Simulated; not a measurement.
# Two states of KGdS$_{2}$

```yaml
crystal:
  lattice:
    - [2.06967, 1.19492, 7.41717]
    - [-4.13934, 2.38985, 14.83434]
    - [0.00000, -2.38985, 7.41717]
  atoms:
    - { symbol: K, position: [0.00000, 0.00000, 0.00000] }
    - { symbol: K, position: [0.00000, 0.50000, 0.00000] }
    - { symbol: Gd, position: [0.50000, 0.25000, 0.50000] }
    - { symbol: Gd, position: [0.50000, 0.75000, 0.50000] }
    - { symbol: S, position: [0.24160, 0.12080, 0.24160] }
    - { symbol: S, position: [0.24160, 0.62080, 0.24160] }
    - { symbol: S, position: [0.75840, 0.37920, 0.75840] }
    - { symbol: S, position: [0.75840, 0.87920, 0.75840] }
```

Single point with PBE. Cutoff 420 eV, PAW datasets, 5×3×5 Γ-centred k mesh, fermi-dirac filling (width 0.0193 eV).

State A: Gd3 up, Gd4 up (collinear spin). State B: Gd3 down, Gd4 up (collinear spin).

Problem. Which state is lower, and how do they differ?

Solution. They are level within 1 meV an atom.

```json
{"state": "A", "free energy (meV/atom)": "0.7", "largest moment in a small sphere (μB)": "6.92", "net moment (μB/cell)": "14.00", "gap on mesh (eV)": "1.34", "pressure (GPa)": "-3.1", "largest force (eV/Å)": "1.28"}
{"state": "B", "free energy (meV/atom)": "0.0", "largest moment in a small sphere (μB)": "6.91", "net moment (μB/cell)": "0.00", "gap on mesh (eV)": "1.52", "pressure (GPa)": "-3.1", "largest force (eV/Å)": "1.28"}
```

Origin: a database entry at a rescaled volume. Caveats: f shells without a U or exact exchange are poorly placed; an odd or shifted mesh can miss the band edges, so this level's true gap may be smaller.

Run times: of two timed runs behind this (inputs of 8 atoms), the shorter needed 63 s of wall time and the longer 2 min, on one thread (processor not recorded). The program was a development build.
